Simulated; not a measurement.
Hf2H2Pd:

```
Hf Pd H
1.0
    -1.62045    1.62045    6.03092
     1.62045   -1.62045    6.03092
     1.62045    1.62045   -6.03092
Hf Pd H
2 1 2
Direct
  0.35863 0.35863 0.00000
  0.64136 0.64136 0.00000
  0.00000 0.00000 0.00000
  0.25000 0.75000 0.50000
  0.75000 0.25000 0.50000
```

The cell comes from a database or a generator and needn't be the stable form of this composition.

* Program: an electronic-structure code
* Task: relaxation of cell and atoms
* Functional: r2SCAN
* Dispersion: rVV10
* Potentials or basis: built-in PAW
* Cutoff: 500 eV (not typed: the program's choice for these potentials)
* k mesh: 11 × 11 × 11
* Occupations: fermi-dirac, width 0.05 eV
* Spin: no spin polarisation

At the start: volume 12.67 Å³/atom.

Question: Where does the relaxation end?

Answer: It ends after 6 steps and the volume is 12.35 Å³/atom (-2.5 %); space group I4/mmm (No. 139, to 0.05 Å).

Step by step:
| step | energy change (eV) | largest force (eV/Å) | volume (Å³) |
| --- | --- | --- | --- |
| 1 | 0.0000 | 0.0807 | 63.35 |
| 2 | -0.0188 | 0.0196 | 61.96 |
| 3 | -0.0192 | 0.0047 | 61.79 |
| 4 | -0.0194 | 0.0011 | 61.74 |
| 5 | -0.0195 | 0.0009 | 61.75 |
| 6 | -0.0186 | 0.0003 | 61.75 |

Final structure:
```cif
data_structure
_symmetry_space_group_name_H-M 'P 1'
_symmetry_Int_Tables_number 1
_cell_length_a 6.4666
_cell_length_b 6.4666
_cell_length_c 6.4666
_cell_angle_alpha 151.422
_cell_angle_beta 151.422
_cell_angle_gamma 40.858
_cell_volume 61.75
loop_
_atom_site_label
_atom_site_type_symbol
_atom_site_fract_x
_atom_site_fract_y
_atom_site_fract_z
_atom_site_occupancy
Hf1 Hf 0.35763 0.35763 0.00000 1
Hf2 Hf 0.64237 0.64237 0.00000 1
Pd1 Pd 0.00000 0.00000 0.00000 1
H1 H 0.25000 0.75000 0.50000 1
H2 H 0.75000 0.25000 0.50000 1
```

Caveat: the plane-wave basis is chosen anew once the cell has moved, so the energies of steps on either side of that aren't comparable; pairwise dispersion overbinds metals, which lowers pressure and volume; the PAW data sets come from PBE, with cores solved anew for the run's functional, which leaves a small shift of forces and pressure.

Cost: the run behind this (5 atoms in its input) took 5.1 min of wall time on 2 threads of AMD EPYC 7R43 (Zen 3), with a peak memory of 0.94 GiB. The command was `dft run input.yaml --threads 2 --pin off --max-ram 5632MiB --backend cpu --events-out ev --progress --plain --runs-dir out`. The host was shared with other jobs. The program was a development build.
